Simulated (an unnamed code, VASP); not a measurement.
## One calculation of HgSe, two programs

```
Hg Se
1.0
     0.00000    2.94283    2.94283
     2.94283    0.00000    2.94283
     2.94283    2.94283    0.00000
Hg Se
1 1
Cartesian
  0.0000 0.0000 0.0000
  2.9428 2.9428 2.9428
```

Change from the starting cell: volume scaled by 1.04.

Alike in both runs: task single point; functional PBE; k mesh 8 × 8 × 8; occupations fermi-dirac, width 0.05 eV; no spin polarisation.

```csv
,VASP,unnamed code
version,VASP 6.6.1,unnamed code
potentials or method,"VASP PAW PBE potentials, release 64 (Hg, Se)",unnamed-code PAW
plane-wave cutoff (eV),520,420
valence electrons in the cell,18,36
```

```tsv
	VASP	unnamed code	unnamed code less VASP
gap on the k mesh at the Fermi level (eV)	none	none	-
pressure (GPa)	-2.1	-2.4	-0.21
```

A gap of «none» marks a metal or a gap that the smearing closes. The functional is the same, so the differences come from potentials, cutoffs and numerics. The two sets of potentials don't hold the same shells in valence.

Spin-orbit coupling is left out, which matters for the levels of Hg.

Time and hardware:

|  | VASP | unnamed code |
| --- | --- | --- |
| wall time | not given | 1.3 s |
| run on | 1 core | 2 threads |
| processor | Intel Xeon Platinum 8488C (Sapphire Rapids) | Intel Xeon Platinum 8488C (Sapphire Rapids) |
| launch command | `mpirun -np 1 vasp_std > vasp.out` | `dft run input.yaml --threads 2 --pin off --max-ram 5120MiB --backend cpu --events-out ev --progress --plain --runs-dir out` |

Each run was timed once on a host shared with other jobs, which can slow it. A time includes anything else that the run computed. The unnamed code was a development build. These times show the scale of the cost.
